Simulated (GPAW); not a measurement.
# TaRu (Pm-3m) in GPAW: settings compared

One crystal, TaRu, is run at these levels: PW91, SCAN, RPBE, r2SCAN; tasks: relaxation of cell and atoms.

Everything below comes from runs of GPAW 26.7.0. Logs are shortened: lines on timing, memory, paths and dates and some standing lists are left out, and cuts for length are marked. The log counts tension as positive stress, the text compression.

### 1 The structure

The structure is cubic, space group Pm-3m (No. 221). Conventional cell: a = 3.187 Å, b = 3.187 Å, c = 3.187 Å, α = 90.00°, β = 90.00°, γ = 90.00°. Ta (site symmetry m-3m) is surrounded by 8 Ru at 2.76 Å. Around Ru (site symmetry m-3m) lie 8 Ta at 2.76 Å.

### 2 Relaxation of cell and atoms, PW91

Contents of run.py:

```python
from ase.filters import FrechetCellFilter
from ase.io import read, write
from ase.optimize import BFGS
from gpaw import GPAW, PW, setup_paths

setup_paths.insert(0, '.')

atoms = read('TaRu.xyz')

calc = GPAW(mode=PW(600),
            xc='GGA_X_PW91+GGA_C_PW91',
            kpts={'size': (7, 7, 7), 'gamma': True},
            occupations={'name': 'fermi-dirac', 'width': 0.05},
            nbands=28,
            convergence={'density': 1e-05, 'energy': 1e-05},
            maxiter=150,
            txt='gpaw.txt')
atoms.calc = calc
opt = BFGS(FrechetCellFilter(atoms), trajectory='relax.traj', logfile='-')
done = opt.run(fmax=0.02, steps=60)
calc.write('gs.gpw')
write('result.traj', atoms)
print('Converged:', done)
print('Cell:', atoms.cell.cellpar().round(4))
print('Volume:', round(atoms.get_volume(), 4))
print(atoms.get_scaled_positions().round(5))
```

Contents of TaRu.xyz:

```xyz
2
Lattice="3.1870000000 0.0000000000 0.0000000000 0.0000000000 3.1870000000 0.0000000000 0.0000000000 0.0000000000 3.1870000000" Properties=species:S:1:pos:R:3 pbc="T T T"
Ta     1.5935000000      1.5935000000      1.5935000000
Ru     0.0000000000      0.0000000000      0.0000000000
```

Potentials or basis: PAW data sets generated in the run's folder for this functional, pw.

Launch:

```
> gpaw-setup -f GGA_X_PW91+GGA_C_PW91 Ru Ta
> OMP_NUM_THREADS=1 python run.py
```

gpaw.txt:

```text
__  _  _
 | _ |_)|_||  |
 |__||  | ||/\| - 26.7.0

Input parameters:
  mode=PW(ecut=600.0),
  convergence={'density': 1e-05, 'energy': 1e-05},
  kpts=MonkhorstPack(size=(7, 7, 7), gamma=True),
  maxiter=150,
  nbands=28,
  occupations=Occupations(name='fermi-dirac', width=0.05),
  xc=XC(name='GGA_X_PW91+GGA_C_PW91')

Diagonalizing LCAO Hamiltonian
Converting LCAO to pw mode
   .-------.
  /|       |
 * |       |
 | |  Ta   |
 | .-------.
 |/       /
 Ru------*

Atoms  # Å, Bohr magnetons
|   | symbol |        x |        y |        z |    initial magnetic moments |
|---|--------|----------|----------|----------|-----------------------------|
| 0 |     Ta | 1.593500 | 1.593500 | 1.593500 | ( 0.0000,  0.0000,  0.0000) |
| 1 |     Ru | 0.000000 | 0.000000 | 0.000000 | ( 0.0000,  0.0000,  0.0000) |

Unit cell  # Å
| periodic |        x |        y |        z |  lengths |    angles |
|----------|----------|----------|----------|----------|-----------|
|      yes | 3.187000 | 0.000000 | 0.000000 | 3.187000 | 90.000000 |
|      yes | 0.000000 | 3.187000 | 0.000000 | 3.187000 | 90.000000 |
|      yes | 0.000000 | 0.000000 | 3.187000 | 3.187000 | 90.000000 |

Number of symmetries: 48
Symmetry operations  # r_c * U_cc + t_c -> r_c
|    | kind |            matrix            |
|----|------|------------------------------|
|  0 |  E   |  1, 0, 0,  0, 1, 0,  0, 0, 1 |
|  1 |  σ   |  1, 0, 0,  0, 1, 0,  0, 0,-1 |
|  2 |  σ   |  1, 0, 0,  0, 0, 1,  0, 1, 0 |
|  3 |  C4  |  1, 0, 0,  0, 0, 1,  0,-1, 0 |
|  4 |  C4  |  1, 0, 0,  0, 0,-1,  0, 1, 0 |
|  5 |  σ   |  1, 0, 0,  0, 0,-1,  0,-1, 0 |
|  6 |  σ   |  1, 0, 0,  0,-1, 0,  0, 0, 1 |
|  7 |  C2  |  1, 0, 0,  0,-1, 0,  0, 0,-1 |
|  8 |  σ   |  0, 1, 0,  1, 0, 0,  0, 0, 1 |
|  9 |  C2  |  0, 1, 0,  1, 0, 0,  0, 0,-1 |
| 10 |  C3  |  0, 1, 0,  0, 0, 1,  1, 0, 0 |
| 11 |  S6  |  0, 1, 0,  0, 0, 1, -1, 0, 0 |
| 12 |  S6  |  0, 1, 0,  0, 0,-1,  1, 0, 0 |
| 13 |  C3  |  0, 1, 0,  0, 0,-1, -1, 0, 0 |
| 14 |  C4  |  0, 1, 0, -1, 0, 0,  0, 0, 1 |
| 15 |  S4  |  0, 1, 0, -1, 0, 0,  0, 0,-1 |
| 16 |  C3  |  0, 0, 1,  1, 0, 0,  0, 1, 0 |
| 17 |  S6  |  0, 0, 1,  1, 0, 0,  0,-1, 0 |
| 18 |  σ   |  0, 0, 1,  0, 1, 0,  1, 0, 0 |
| 19 |  C4  |  0, 0, 1,  0, 1, 0, -1, 0, 0 |
| 20 |  C2  |  0, 0, 1,  0,-1, 0,  1, 0, 0 |
| 21 |  S4  |  0, 0, 1,  0,-1, 0, -1, 0, 0 |
| 22 |  S6  |  0, 0, 1, -1, 0, 0,  0, 1, 0 |
| 23 |  C3  |  0, 0, 1, -1, 0, 0,  0,-1, 0 |
| 24 |  S6  |  0, 0,-1,  1, 0, 0,  0, 1, 0 |
| 25 |  C3  |  0, 0,-1,  1, 0, 0,  0,-1, 0 |
| 26 |  C4  |  0, 0,-1,  0, 1, 0,  1, 0, 0 |
| 27 |  σ   |  0, 0,-1,  0, 1, 0, -1, 0, 0 |
| 28 |  S4  |  0, 0,-1,  0,-1, 0,  1, 0, 0 |
| 29 |  C2  |  0, 0,-1,  0,-1, 0, -1, 0, 0 |
| 30 |  C3  |  0, 0,-1, -1, 0, 0,  0, 1, 0 |
| 31 |  S6  |  0, 0,-1, -1, 0, 0,  0,-1, 0 |
| 32 |  C4  |  0,-1, 0,  1, 0, 0,  0, 0, 1 |
| 33 |  S4  |  0,-1, 0,  1, 0, 0,  0, 0,-1 |
[... 183 lines left out ...]
|        ... |               |           |
|          6 |       -22.079 |     2.000 |
|          7 |       -22.079 |     2.000 |
|          8 |         4.320 |     2.000 |
|          9 |         7.258 |     2.000 |
|         10 |         7.258 |     2.000 |
|         11 |        10.684 |     2.000 |
[... 8 lines left out ...]
|         20 |        21.009 |     0.000 |
|         21 |        21.009 |     0.000 |
|        ... |               |           |
|         27 |        32.595 |     0.000 |

No gap
No difference between direct/indirect transitions

Stress tensor  # eV/Ang^3
|        x |        y |        z |
|----------|----------|----------|
| 0.022742 | 0.000000 | 0.000000 |
| 0.000000 | 0.022742 | 0.000000 |
| 0.000000 | 0.000000 | 0.022742 |

Forces  # eV/Ang
|        x |       y |       z |
|----------|---------|---------|
| -0.00000 | 0.00000 | 0.00000 |  # Ta   0
|  0.00000 | 0.00000 | 0.00000 |  # Ru   1

Interpolating wave functions to new cell
   .-------.
  /|       |
 * |       |
 | |  Ta   |
 | .-------.
 |/       /
 Ru------*

Atoms  # Å, Bohr magnetons
|   | symbol |        x |        y |        z |    initial magnetic moments |
|---|--------|----------|----------|----------|-----------------------------|
| 0 |     Ta | 1.589316 | 1.589316 | 1.589316 | ( 0.0000,  0.0000,  0.0000) |
| 1 |     Ru | 0.000000 | 0.000000 | 0.000000 | ( 0.0000,  0.0000,  0.0000) |

Unit cell  # Å
| periodic |        x |        y |        z |  lengths |    angles |
|----------|----------|----------|----------|----------|-----------|
|      yes | 3.178632 | 0.000000 | 0.000000 | 3.178632 | 90.000000 |
|      yes | 0.000000 | 3.178632 | 0.000000 | 3.178632 | 90.000000 |
|      yes | 0.000000 | 0.000000 | 3.178632 | 3.178632 | 90.000000 |

Number of symmetries: 48
Symmetry operations  # r_c * U_cc + t_c -> r_c
|    | kind |            matrix            |
|----|------|------------------------------|
|  0 |  E   |  1, 0, 0,  0, 1, 0,  0, 0, 1 |
|  1 |  σ   |  1, 0, 0,  0, 1, 0,  0, 0,-1 |
|  2 |  σ   |  1, 0, 0,  0, 0, 1,  0, 1, 0 |
|  3 |  C4  |  1, 0, 0,  0, 0, 1,  0,-1, 0 |
|  4 |  C4  |  1, 0, 0,  0, 0,-1,  0, 1, 0 |
|  5 |  σ   |  1, 0, 0,  0, 0,-1,  0,-1, 0 |
|  6 |  σ   |  1, 0, 0,  0,-1, 0,  0, 0, 1 |
|  7 |  C2  |  1, 0, 0,  0,-1, 0,  0, 0,-1 |
|  8 |  σ   |  0, 1, 0,  1, 0, 0,  0, 0, 1 |
|  9 |  C2  |  0, 1, 0,  1, 0, 0,  0, 0,-1 |
| 10 |  C3  |  0, 1, 0,  0, 0, 1,  1, 0, 0 |
| 11 |  S6  |  0, 1, 0,  0, 0, 1, -1, 0, 0 |
| 12 |  S6  |  0, 1, 0,  0, 0,-1,  1, 0, 0 |
| 13 |  C3  |  0, 1, 0,  0, 0,-1, -1, 0, 0 |
| 14 |  C4  |  0, 1, 0, -1, 0, 0,  0, 0, 1 |
| 15 |  S4  |  0, 1, 0, -1, 0, 0,  0, 0,-1 |
| 16 |  C3  |  0, 0, 1,  1, 0, 0,  0, 1, 0 |
| 17 |  S6  |  0, 0, 1,  1, 0, 0,  0,-1, 0 |
| 18 |  σ   |  0, 0, 1,  0, 1, 0,  1, 0, 0 |
| 19 |  C4  |  0, 0, 1,  0, 1, 0, -1, 0, 0 |
| 20 |  C2  |  0, 0, 1,  0,-1, 0,  1, 0, 0 |
| 21 |  S4  |  0, 0, 1,  0,-1, 0, -1, 0, 0 |
| 22 |  S6  |  0, 0, 1, -1, 0, 0,  0, 1, 0 |
| 23 |  C3  |  0, 0, 1, -1, 0, 0,  0,-1, 0 |
| 24 |  S6  |  0, 0,-1,  1, 0, 0,  0, 1, 0 |
| 25 |  C3  |  0, 0,-1,  1, 0, 0,  0,-1, 0 |
| 26 |  C4  |  0, 0,-1,  0, 1, 0,  1, 0, 0 |
| 27 |  σ   |  0, 0,-1,  0, 1, 0, -1, 0, 0 |
| 28 |  S4  |  0, 0,-1,  0,-1, 0,  1, 0, 0 |
| 29 |  C2  |  0, 0,-1,  0,-1, 0, -1, 0, 0 |
| 30 |  C3  |  0, 0,-1, -1, 0, 0,  0, 1, 0 |
| 31 |  S6  |  0, 0,-1, -1, 0, 0,  0,-1, 0 |
| 32 |  C4  |  0,-1, 0,  1, 0, 0,  0, 0, 1 |
| 33 |  S4  |  0,-1, 0,  1, 0, 0,  0, 0,-1 |
[... 186 lines left out ...]
|          9 |         7.326 |     2.000 |
|         10 |         7.326 |     2.000 |
|         11 |        10.792 |     2.000 |
[... 8 lines left out ...]
|         20 |        21.196 |     0.000 |
|         21 |        21.196 |     0.000 |
|        ... |               |           |
|         27 |        32.851 |     0.000 |

No gap
No difference between direct/indirect transitions

Stress tensor  # eV/Ang^3
|        x |        y |        z |
|----------|----------|----------|
| 0.010934 | 0.000000 | 0.000000 |
| 0.000000 | 0.010934 | 0.000000 |
| 0.000000 | 0.000000 | 0.010934 |

Forces  # eV/Ang
|        x |        y |        z |
|----------|----------|----------|
|  0.00000 |  0.00000 |  0.00000 |  # Ta   0
| -0.00000 | -0.00000 | -0.00000 |  # Ru   1

Interpolating wave functions to new cell

            Ta

       Ru

Atoms  # Å, Bohr magnetons
|   | symbol |        x |         y |         z |    initial magnetic moments |
|---|--------|----------|-----------|-----------|-----------------------------|
| 0 |     Ta | 1.585509 |  1.585509 |  1.585509 | ( 0.0000,  0.0000,  0.0000) |
| 1 |     Ru | 0.000000 | -0.000000 | -0.000000 | ( 0.0000,  0.0000,  0.0000) |

Unit cell  # Å
| periodic |         x |        y |        z |  lengths |    angles |
|----------|-----------|----------|----------|----------|-----------|
|      yes |  3.171019 | 0.000000 | 0.000000 | 3.171019 | 90.000000 |
|      yes | -0.000000 | 3.171019 | 0.000000 | 3.171019 | 90.000000 |
|      yes |  0.000000 | 0.000000 | 3.171019 | 3.171019 | 90.000000 |

Number of symmetries: 48
Symmetry operations  # r_c * U_cc + t_c -> r_c
|    | kind |            matrix            |
|----|------|------------------------------|
|  0 |  E   |  1, 0, 0,  0, 1, 0,  0, 0, 1 |
|  1 |  σ   |  1, 0, 0,  0, 1, 0,  0, 0,-1 |
|  2 |  σ   |  1, 0, 0,  0, 0, 1,  0, 1, 0 |
|  3 |  C4  |  1, 0, 0,  0, 0, 1,  0,-1, 0 |
|  4 |  C4  |  1, 0, 0,  0, 0,-1,  0, 1, 0 |
|  5 |  σ   |  1, 0, 0,  0, 0,-1,  0,-1, 0 |
|  6 |  σ   |  1, 0, 0,  0,-1, 0,  0, 0, 1 |
|  7 |  C2  |  1, 0, 0,  0,-1, 0,  0, 0,-1 |
|  8 |  σ   |  0, 1, 0,  1, 0, 0,  0, 0, 1 |
|  9 |  C2  |  0, 1, 0,  1, 0, 0,  0, 0,-1 |
| 10 |  C3  |  0, 1, 0,  0, 0, 1,  1, 0, 0 |
| 11 |  S6  |  0, 1, 0,  0, 0, 1, -1, 0, 0 |
| 12 |  S6  |  0, 1, 0,  0, 0,-1,  1, 0, 0 |
| 13 |  C3  |  0, 1, 0,  0, 0,-1, -1, 0, 0 |
| 14 |  C4  |  0, 1, 0, -1, 0, 0,  0, 0, 1 |
| 15 |  S4  |  0, 1, 0, -1, 0, 0,  0, 0,-1 |
| 16 |  C3  |  0, 0, 1,  1, 0, 0,  0, 1, 0 |
| 17 |  S6  |  0, 0, 1,  1, 0, 0,  0,-1, 0 |
| 18 |  σ   |  0, 0, 1,  0, 1, 0,  1, 0, 0 |
| 19 |  C4  |  0, 0, 1,  0, 1, 0, -1, 0, 0 |
| 20 |  C2  |  0, 0, 1,  0,-1, 0,  1, 0, 0 |
| 21 |  S4  |  0, 0, 1,  0,-1, 0, -1, 0, 0 |
| 22 |  S6  |  0, 0, 1, -1, 0, 0,  0, 1, 0 |
| 23 |  C3  |  0, 0, 1, -1, 0, 0,  0,-1, 0 |
| 24 |  S6  |  0, 0,-1,  1, 0, 0,  0, 1, 0 |
| 25 |  C3  |  0, 0,-1,  1, 0, 0,  0,-1, 0 |
| 26 |  C4  |  0, 0,-1,  0, 1, 0,  1, 0, 0 |
| 27 |  σ   |  0, 0,-1,  0, 1, 0, -1, 0, 0 |
| 28 |  S4  |  0, 0,-1,  0,-1, 0,  1, 0, 0 |
| 29 |  C2  |  0, 0,-1,  0,-1, 0, -1, 0, 0 |
| 30 |  C3  |  0, 0,-1, -1, 0, 0,  0, 1, 0 |
| 31 |  S6  |  0, 0,-1, -1, 0, 0,  0,-1, 0 |
| 32 |  C4  |  0,-1, 0,  1, 0, 0,  0, 0, 1 |
| 33 |  S4  |  0,-1, 0,  1, 0, 0,  0, 0,-1 |
[... 177 lines left out ...]
Fermi level: 13.260
Eigenvalues  # (at kpt = [0.000, 0.000, 0.000])
| band index |      eig [eV] | occ [0-2] |
|------------|---------------|-----------|
|          0 |       -59.913 |     2.000 |
|        ... |               |           |
|          6 |       -21.798 |     2.000 |
|          7 |       -21.798 |     2.000 |
|          8 |         4.492 |     2.000 |
|          9 |         7.389 |     2.000 |
|         10 |         7.389 |     2.000 |
|         11 |        10.891 |     2.000 |
[... 8 lines left out ...]
|         20 |        21.367 |     0.000 |
|         21 |        21.367 |     0.000 |
|        ... |               |           |
|         27 |        33.086 |     0.000 |

No gap
No difference between direct/indirect transitions

Stress tensor  # eV/Ang^3
|         x |         y |         z |
|-----------|-----------|-----------|
| -0.000191 |  0.000000 |  0.000000 |
|  0.000000 | -0.000191 |  0.000000 |
|  0.000000 |  0.000000 | -0.000191 |

Forces  # eV/Ang
|        x |        y |        z |
|----------|----------|----------|
|  0.00000 |  0.00000 |  0.00000 |  # Ta   0
| -0.00000 | -0.00000 | -0.00000 |  # Ru   1

# Writing to gs.gpw (mode='')
```

Run time: 39 s. Hardware: 1 thread of Arm Neoverse V1, shared host; peak memory 0.17 GiB.

Results:

| Quantity | Value |
| --- | --- |
| Free energy | -19.8856 eV |
| Relaxed volume | 15.94 Å³/atom |
| Relaxed cell | a = 3.171 Å, b = 3.171 Å, c = 3.171 Å, α = 90.00°, β = 90.00°, γ = 90.00° |
| Space group after relaxing (to 0.05 Å) | Pm-3m (No. 221) |
| Energy gained by relaxing | 2.6 meV/atom |
| Ionic steps | 3 |
| Pressure after relaxing | 0.0 GPa |
| Band gap on the k mesh | none (metal or under the smearing width) |

The path:
```tsv
step	energy change (eV)	largest force (eV/Å)	pressure (GPa)	volume (Å³)
1	0.0000	0.0000	-3.64	32.37
2	-0.0040	0.0000	-1.75	32.12
3	-0.0052	0.0000	0.03	31.89
```

Final structure:
```yaml
crystal:
  lattice:
    - [3.17102, 0.00000, 0.00000]
    - [0.00000, 3.17102, 0.00000]
    - [0.00000, 0.00000, 3.17102]
  atoms:
    - { symbol: Ta, position: [0.50000, 0.50000, 0.50000] }
    - { symbol: Ru, position: [0.00000, 0.00000, 0.00000] }
```

Caveat: the real-space grid changes only in steps as the cell moves. Spin-orbit coupling is left out, which matters for the levels of Ta.

### 3 Relaxation of cell and atoms, SCAN

run.py: that of step 2 with these lines changed.

```diff
@@ -3,5 +3,3 @@
 from ase.optimize import BFGS
-from gpaw import GPAW, PW, setup_paths
-
-setup_paths.insert(0, '.')
+from gpaw import GPAW, PW
 
@@ -10,3 +8,3 @@
 calc = GPAW(mode=PW(600),
-            xc='GGA_X_PW91+GGA_C_PW91',
+            xc='MGGA_X_SCAN+MGGA_C_SCAN',
             kpts={'size': (7, 7, 7), 'gamma': True},
```

TaRu.xyz is that of step 2.

Potentials or basis: GPAW PAW data sets (gpaw-data 1.2.1), pw.

Launch:

```
> OMP_NUM_THREADS=1 python run.py
```

Wall time 2.8 min (1 thread of Arm Neoverse V1, shared host); peak memory 0.97 GiB.

It converged, with:

```yaml
Free_energy: -75.8056 eV
Relaxed_volume: 15.46 Å³/atom
Relaxed_cell: a = 3.139 Å, b = 3.139 Å, c = 3.139 Å, α = 90.00°, β = 90.00°, γ = 90.00°
Space_group_after_relaxing_to_0.05_Å: Pm-3m (No. 221)
Energy_gained_by_relaxing: 27.0 meV/atom
Ionic_steps: 4
Pressure_after_relaxing: 0.0 GPa
Band_gap_on_the_k_mesh: none (metal or under the smearing width)
```

Step by step:
```csv
step,energy change (eV),largest force (eV/Å),pressure (GPa),volume (Å³)
1,0.0000,0.0000,-11.58,32.37
2,-0.0426,0.0000,-5.56,31.57
3,-0.0538,0.0000,0.32,30.88
4,-0.0539,0.0000,-0.01,30.92
```

Final structure:
```
Ta Ru
1.0
     3.13858    0.00000    0.00000
     0.00000    3.13858    0.00000
     0.00000    0.00000    3.13858
Ta Ru
1 1
Direct
  0.50000 0.50000 0.50000
  0.00000 0.00000 0.00000
```

Levels at points of the mesh, in eV from the Fermi level:
| k point | band 10 | band 11 | band 12 | band 13 | band 14 | band 15 | band 16 | band 17 | band 18 | band 19 |
| --- | --- | --- | --- | --- | --- | --- | --- | --- | --- | --- |
| (0.00, 0.00, 0.00) | -6.50 | -6.50 | -2.83 | -2.83 | -2.83 | 1.14 | 1.14 | 4.36 | 4.36 | 4.36 |

Caveat: the real-space grid changes only in steps as the cell moves; the PAW data sets were made with another functional, which shifts forces and pressure a little. The run has no spin-orbit coupling, so splittings on Ta are missing.

### 4 Relaxation of cell and atoms, RPBE

run.py: that of step 3 with these lines changed.

```diff
@@ -8,3 +8,3 @@
 calc = GPAW(mode=PW(600),
-            xc='MGGA_X_SCAN+MGGA_C_SCAN',
+            xc='RPBE',
             kpts={'size': (7, 7, 7), 'gamma': True},
```

TaRu.xyz is that of step 3.

Potentials or basis: the program's PAW data sets (release 1.2.1) made for this functional, pw.

Launch:

```
> OMP_NUM_THREADS=1 python run.py
```

Run time: 27 s. Hardware: 1 thread of Arm Neoverse V1, shared host; peak memory 0.17 GiB.

The run converged. Its results:

* Free energy: -18.7827 eV
* Relaxed volume: 16.22 Å³/atom
* Relaxed cell: a = 3.189 Å, b = 3.189 Å, c = 3.189 Å, α = 90.00°, β = 90.00°, γ = 90.00°
* Space group after relaxing (to 0.05 Å): Pm-3m (No. 221)
* Energy gained by relaxing: 0.1 meV/atom
* Ionic steps: 3
* Pressure after relaxing: 0.0 GPa
* Band gap on the k mesh: none (metal or under the smearing width)

Step by step:
| step | energy change (eV) | largest force (eV/Å) | pressure (GPa) | volume (Å³) |
| --- | --- | --- | --- | --- |
| 1 | 0.0000 | 0.0000 | 0.50 | 32.37 |
| 2 | -0.0001 | 0.0000 | 0.24 | 32.41 |
| 3 | -0.0001 | 0.0000 | 0.00 | 32.44 |

Final structure:
```cif
data_structure
_symmetry_space_group_name_H-M 'P 1'
_symmetry_Int_Tables_number 1
_cell_length_a 3.1893
_cell_length_b 3.1893
_cell_length_c 3.1893
_cell_angle_alpha 90.000
_cell_angle_beta 90.000
_cell_angle_gamma 90.000
_cell_volume 32.44
loop_
_atom_site_label
_atom_site_type_symbol
_atom_site_fract_x
_atom_site_fract_y
_atom_site_fract_z
_atom_site_occupancy
Ta1 Ta 0.50000 0.50000 0.50000 1
Ru1 Ru 0.00000 0.00000 0.00000 1
```

Levels at points of the mesh, in eV from the Fermi level:
```csv
k point,band 11,band 12,band 13,band 14,band 15,band 16,band 17,band 18
"(0.00, 0.00, 0.00)",-5.76,-2.31,-2.31,-2.31,0.97,0.97,3.95,3.95
```

Caveat: the real-space grid changes only in steps as the cell moves.

### 5 Relaxation of cell and atoms, r2SCAN

run.py: that of step 4 with these lines changed.

```diff
@@ -8,3 +8,3 @@
 calc = GPAW(mode=PW(600),
-            xc='RPBE',
+            xc='MGGA_X_R2SCAN+MGGA_C_R2SCAN',
             kpts={'size': (7, 7, 7), 'gamma': True},
```

TaRu.xyz is that of step 4.

Potentials or basis: GPAW PAW data sets (gpaw-data 1.2.1), pw.

Launch:

```
> OMP_NUM_THREADS=1 python run.py
```

Wall time 2 min (1 thread of Arm Neoverse V1, shared host); peak memory 0.75 GiB.

Results (log left out):

```
Free energy                            : -45.4054 eV
Relaxed volume                         : 15.76 Å³/atom
Relaxed cell                           : a = 3.159 Å, b = 3.159 Å, c = 3.159 Å, α = 90.00°, β = 90.00°, γ = 90.00°
Space group after relaxing (to 0.05 Å) : Pm-3m (No. 221)
Energy gained by relaxing              : 8.7 meV/atom
Ionic steps                            : 3
Pressure after relaxing                : 0.1 GPa
Band gap on the k mesh                 : none (metal or under the smearing width)
```

Step by step:
```tsv
step	energy change (eV)	largest force (eV/Å)	pressure (GPa)	volume (Å³)
1	0.0000	0.0000	-6.66	32.37
2	-0.0138	0.0000	-3.11	31.91
3	-0.0174	0.0000	0.10	31.52
```

Final structure:
```
CELL_PARAMETERS angstrom
3.15874 0.00000 0.00000
0.00000 3.15874 0.00000
0.00000 0.00000 3.15874
ATOMIC_POSITIONS crystal
Ta 0.50000 0.50000 0.50000
Ru 0.00000 0.00000 0.00000
```

Levels at points of the mesh, in eV from the Fermi level:
| k point | band 12 | band 13 | band 14 | band 15 | band 16 | band 17 |
| --- | --- | --- | --- | --- | --- | --- |
| (0.00, 0.00, 0.00) | -2.61 | -2.61 | -2.61 | 1.06 | 1.06 | 4.20 |

Caveat: the real-space grid changes only in steps as the cell moves; the PAW data sets were made with another functional, which shifts forces and pressure a little. Spin-orbit coupling is left out, which matters for the levels of Ta.

### 6 Overview

| level | potentials or basis | gap on the mesh (eV) | pressure (GPa) | relaxed volume (Å³/atom) |
| --- | --- | --- | --- | --- |
| PW91 | PAW data sets generated in the run's folder for this functional, pw | none | 0.0 | 15.94 |
| SCAN | GPAW PAW data sets (gpaw-data 1.2.1), pw | none | 0.0 | 15.46 |
| RPBE | the program's PAW data sets (release 1.2.1) made for this functional, pw | none | 0.0 | 16.22 |
| r2SCAN | GPAW PAW data sets (gpaw-data 1.2.1), pw | none | 0.1 | 15.76 |

Alike in all rows: task relaxation of cell and atoms; no spin polarisation; cell relaxed; k mesh 7 × 7 × 7; cutoff (eV) 600; smearing fermi-dirac 0.05 eV.

Caveats: the real-space grid changes only in steps as the cell moves; the PAW data sets were made with another functional, which shifts forces and pressure a little (some runs).

Absolute energies hang on the potentials; compare differences alone.
